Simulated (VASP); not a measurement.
# V2H (C2/m) in VASP: electric field gradients with PBE

Aim: the electric field gradients of V2H with PBE.

All numbers are computed with VASP 6.6.1; they aren't measurements. Logs are shortened: lines on timing, memory, paths and dates and some standing lists are left out, and cuts for length are marked.

## (1) The crystal as given

The structure is monoclinic, space group C2/m (No. 12). The conventional cell has a = 4.427 Å, b = 2.939 Å, c = 4.429 Å, α = 90.00°, β = 97.32°, γ = 90.00°. Around V (site symmetry m) lie 1 H at 1.79 Å. H (site symmetry 2/m) has 2 V at 1.79 Å as nearest neighbours.

The cell comes from a database or a generator and needn't be the stable form of this composition.

## (2) Electric field gradients, PBE

Contents of INCAR:

```
PREC     = Accurate       # precision mode
ENCUT    = 520            # plane-wave cutoff, eV
EDIFF    = 1E-8           # SCF threshold, eV
ISMEAR   = -1             # smearing method
SIGMA    = 0.03           # smearing width, eV
LREAL    = F              # projectors in reciprocal space
LASPH    = T              # aspherical terms in the spheres
NELM     = 100            # most SCF steps
ALGO     = Fast           # electronic algorithm
ISIF     = 2              # what is computed and relaxed
LWAVE    = F              # write WAVECAR
LCHARG   = F              # write CHGCAR
GGA      = PE             # functional
LEFG     = T            
NBANDS   = 20             # bands
```

Contents of KPOINTS:

```
regular mesh
0
Gamma
  15 15 8
```

Contents of POSCAR:

```
V2H
1.0
    2.2134513256     -1.4695483100      0.0000000000
    2.2134513256      1.4695483100      0.0000000000
   -0.5645115666      0.0000000000      4.3928436016
V H
2 1
Direct
    0.2696102900      0.2696102900      0.7322700200
    0.7303897100      0.7303897100      0.2677299800
    0.0000000000      0.0000000000      0.0000000000
```

Potentials or basis: VASP PAW PBE potentials, release 64 (V_sv, H).

Command:

```
> cat potpaw_PBE.64/V_sv/POTCAR potpaw_PBE.64/H/POTCAR > POTCAR
> mpirun -np 1 vasp_std > vasp.out
```

OUTCAR:

```text
PREC = Accurate
   ENCUT = 520
   EDIFF = 1E-8
   ISMEAR = -1
   LREAL = F
   LASPH = T
   NELM = 100
   ISIF = 2
   GGA = PE

 ion  position               nearest neighbor table
   1  0.270  0.270  0.732-   3 1.79   2 2.52   2 2.52   2 2.81   2 2.81
   2  0.730  0.730  0.268-   3 1.79   1 2.52   1 2.52   1 2.81   1 2.81
   3  0.000  0.000  0.000-   1 1.79   2 1.79

  LATTYP: Found a base centered monoclinic cell.
 ALAT       =     4.4269026512
 B/A-ratio  =     0.6639171564
 C/A-ratio  =     1.0004663070
 COS(beta)  =    -0.1274589703

  Lattice vectors:

 A1 = (   2.2134513256,  -1.4695483100,   0.0000000000)
 A2 = (   2.2134513256,   1.4695483100,   0.0000000000)
 A3 = (  -0.5645115666,   0.0000000000,   4.3928436016)

Analysis of symmetry for initial positions (statically):
=====================================================================
 Subroutine PRICEL returns:
 Original cell was already a primitive cell.

 Routine SETGRP: Setting up the symmetry group for a
 base centered monoclinic supercell.

 Subroutine GETGRP returns: Found  4 space group operations
 (whereof  4 operations were pure point group operations)
 out of a pool of  4 trial point group operations.

The static configuration has the point symmetry C_2h.

Analysis of symmetry for dynamics (positions and initial velocities):
=====================================================================
 Subroutine PRICEL returns:
 Original cell was already a primitive cell.

 Routine SETGRP: Setting up the symmetry group for a
 base centered monoclinic supercell.

 Subroutine GETGRP returns: Found  4 space group operations
 (whereof  4 operations were pure point group operations)
 out of a pool of  4 trial point group operations.

The dynamic configuration has the point symmetry C_2h.

 Subroutine INISYM returns: Found  4 space group operations
 (whereof  4 operations are pure point group operations),
 and found     1 'primitive' translations

----------------------------------------------------------------------------------------

                                     Primitive cell

  volume of cell :      28.5779
[... 132 lines left out ...]
  ---------------------------------------------------
  ext. energy  EPLUGINS =         0.00000000
  ---------------------------------------------------
  free energy    TOTEN  =       -21.79831833 eV

  energy without entropy =      -21.79133933  energy(sigma->0) =      -21.79482883

 E-fermi :   9.7486     XC(G=0): -12.9342

 val. band max:        9.7481845892   @ k =  -0.2000  -0.3333   0.3750
 cond. band min:       9.7496618630   @ k =  -0.3333   0.1333   0.3750
 fundamental gap:      0.0014772738
 Fermi energy:         9.7486051494

 k-point     1 :       0.0000    0.0000    0.0000
  band No.  band energies     occupation
      1     -54.1789      2.00000
      2     -54.0009      2.00000
      3     -28.3847      2.00000
      4     -27.7763      2.00000
      5     -27.5776      2.00000
      6     -27.5738      2.00000
[... 541 lines left out ...]
     19      12.9533      0.00000
     20      13.9611      0.00000

 [... further k-points ...]

------------------------ aborting loop because EDIFF is reached ----------------------------------------

  FORCE on cell =-STRESS in cart. coord.  units (eV):
  Direction    XX          YY          ZZ          XY          YZ          ZX
  --------------------------------------------------------------------------------------
  -------------------------------------------------------------------------------------
  Total        0.4217165      0.4739445      0.4909517      0.0000000      0.0000000      0.0119762
  in kB       23.6429462     26.5710364     27.5245216      0.0000000      0.0000000      0.6714265
  external PRESSURE =      25.9128348 kB  Pullay stress =       0.0000000 kB

 VOLUME and BASIS-vectors are now :
 -----------------------------------------------------------------------------
  energy-cutoff  :      520.00
  volume of cell :       28.58
      direct lattice vectors                 reciprocal lattice vectors
     2.213451326 -1.469548310  0.000000000     0.225891572 -0.340240601  0.029028670
     2.213451326  1.469548310  0.000000000     0.225891572  0.340240601  0.029028670
    -0.564511567  0.000000000  4.392843602     0.000000000  0.000000000  0.227642978

 POSITION                                       TOTAL-FORCE (eV/Angst)
 -----------------------------------------------------------------------------------
      0.78016      0.00000      3.21675         0.034547      0.000000      0.007775
      3.08223      0.00000      1.17610        -0.034547      0.000000     -0.007775
      0.00000      0.00000      0.00000        -0.000000      0.000000      0.000000
 -----------------------------------------------------------------------------------
    total drift:                                0.000000      0.000000      0.000000

  FREE ENERGIE OF THE ION-ELECTRON SYSTEM (eV)
  ---------------------------------------------------
  free  energy   TOTEN  =       -21.7983183289 eV

  energy  without entropy=      -21.7913393330  energy(sigma->0) =      -21.79482883

 Electric field gradients (V/A^2)
---------------------------------------------------------------------
 ion       V_xx      V_yy      V_zz      V_xy      V_xz      V_yz
---------------------------------------------------------------------
   1      -0.629    -3.084     3.714    -0.000    -2.694    -0.000
   2      -0.629    -3.084     3.714    -0.000    -2.694    -0.000
   3       4.002    -5.815     1.813    -0.000    -8.537     0.000
---------------------------------------------------------------------

 Electric field gradients after diagonalization (V/A^2)
 (convention: |V_zz| > |V_xx| > |V_yy|)
----------------------------------------------------------------------
 ion       V_xx      V_yy      V_zz     asymmetry (V_yy - V_xx)/ V_zz
----------------------------------------------------------------------
   1      -3.084    -1.918     5.002       0.233
   2      -3.084    -1.918     5.002       0.233
   3      -5.815    -5.700    11.514       0.010
----------------------------------------------------------------------

           NMR quadrupolar parameters

 Cq : quadrupolar parameter    Cq=e*Q*V_zz/h
 eta: asymmetry parameters     (V_yy - V_xx)/ V_zz
 Q  : nuclear electric quadrupole moment in mb (millibarn)
----------------------------------------------------------------------
 ion       Cq(MHz)       eta       Q (mb)
----------------------------------------------------------------------
   1       0.012       0.233       1.000
   2       0.012       0.233       1.000
   3       0.028       0.010       1.000
----------------------------------------------------------------------
```

OSZICAR:

```text
N       E                     dE             d eps       ncg     rms          rms(c)
DAV:   1     0.325318324369E+03    0.32532E+03   -0.16182E+04 19560   0.151E+03
DAV:   2    -0.148217415567E+02   -0.34014E+03   -0.33389E+03 19924   0.505E+02
DAV:   3    -0.250033805955E+02   -0.10182E+02   -0.98728E+01 22552   0.101E+02
[... 11 lines left out ...]
RMM:  15    -0.217983180446E+02   -0.37429E-06   -0.15341E-06 23911   0.121E-02    0.155E-03
RMM:  16    -0.217983182436E+02   -0.19903E-06   -0.39936E-07 22472   0.565E-03    0.643E-04
RMM:  17    -0.217983183021E+02   -0.58494E-07   -0.79366E-08 18937   0.275E-03    0.225E-04
RMM:  18    -0.217983183223E+02   -0.20172E-07   -0.23220E-08 12484   0.147E-03    0.176E-04
RMM:  19    -0.217983183289E+02   -0.66598E-08   -0.42531E-09 10296   0.732E-04
   1 F= -.21798318E+02 E0= -.21794829E+02  d E =-.697900E-02
```

stdout:

```text
POSCAR found type information on POSCAR V H
 POSCAR found :  2 types and       3 ions
 scaLAPACK will be used
 LDA part: xc-table for (Slater+PW92), standard interpolation
 POSCAR, INCAR and KPOINTS ok, starting setup
 FFT: planning ... GRIDC
 FFT: planning ... GRID_SOFT
 FFT: planning ... GRID
 WAVECAR not read
 entering main loop
ion   1

ion   2

ion   3
```

Wall time 3.3 min (1 thread of Intel Xeon Platinum 8488C (Sapphire Rapids), shared host); peak memory 0.33 GiB.

Results:

```
Free energy            : -21.7983 eV
Pressure               : 2.6 GPa
Largest force          : 0.035 eV/Å
Band gap on the k mesh : none (metal or under the smearing width)
```

Forces on the atoms (eV/Å):
```
V    0.035  0.000  0.008
V   -0.035  0.000 -0.008
H    0.000  0.000  0.000
```

Stress tensor (GPa, compression positive):
```
2.36 0.00 0.07
0.00 2.66 0.00
0.07 0.00 2.75
```

Electric field gradients, principal values (V/Å²):
| atom | Vxx | Vyy | Vzz |
| --- | --- | --- | --- |
| 1 V | -1.918 | -3.084 | 5.002 |
| 2 V | -1.918 | -3.084 | 5.002 |
| 3 H | -5.700 | -5.815 | 11.514 |
